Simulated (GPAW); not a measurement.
# KI: relaxation of cell and atoms with PBE

Crystal: KI.

```xyz
2
Lattice="0.0000 3.5328 3.5328 3.5328 0.0000 3.5328 3.5328 3.5328 0.0000" Properties=species:S:1:pos:R:3 pbc="T T T"
I     3.5328    3.5328    3.5328
K     0.0000    0.0000    0.0000
```

```
Program             : GPAW 26.7.0
Task                : relaxation of cell and atoms
Functional          : PBE
Potentials or basis : GPAW PAW data sets (gpaw-data 1.2.1)
Cutoff              : 600 eV
Basis               : pw
k mesh              : 7 × 7 × 7
Occupations         : fermi-dirac, width 0.05 eV
Spin                : no spin polarisation
Maxiter             : 150
Optimizer           : BFGS
Fmax                : 0.02 eV/Å
Max steps           : 60
Convergence         : density=1e-05 forces=0.0001
```

* Relaxed volume: 46.13 Å³/atom
* Relaxed cell: a = 5.072 Å, b = 5.072 Å, c = 5.072 Å, α = 60.00°, β = 60.00°, γ = 60.00°
* Space group after relaxing (to 0.05 Å): Fm-3m (No. 225)
* Energy gained by relaxing: 3.8 meV/atom
* Ionic steps: 3
* Pressure after relaxing: 0.0 GPa
* Band gap on the k mesh: 3.87 eV, direct

The path:
```csv
step,energy change (eV),largest force (eV/Å),pressure (GPa),volume (Å³)
1,0.0000,0.0000,0.57,88.18
2,-0.0010,0.0000,0.53,88.48
3,-0.0076,0.0000,0.03,92.26
```

Final structure:
```yaml
crystal:
  lattice:
    - [0.00000, 3.58641, 3.58641]
    - [3.58641, 0.00000, 3.58641]
    - [3.58641, 3.58641, 0.00000]
  atoms:
    - { symbol: I, position: [0.50000, 0.50000, 0.50000] }
    - { symbol: K, position: [0.00000, 0.00000, 0.00000] }
```

Levels at points of the mesh, in eV from the valence-band top:
```
           k point  band 6  band 7  band 8  band 9  band 10  band 11
(0.00, 0.00, 0.00)    0.00    0.00    0.00    3.87     6.52     6.52
```

It took 59 s on 1 thread of Arm Neoverse V1 (shared host), peak memory 0.2 GiB.

Caveat: the real-space grid changes only in steps as the cell moves; spin-orbit coupling is left out, which moves the levels of the heavy elements; an odd mesh through Γ misses points on the zone boundary, where band edges often lie. PBE usually gives volumes a little too large and moduli too small.
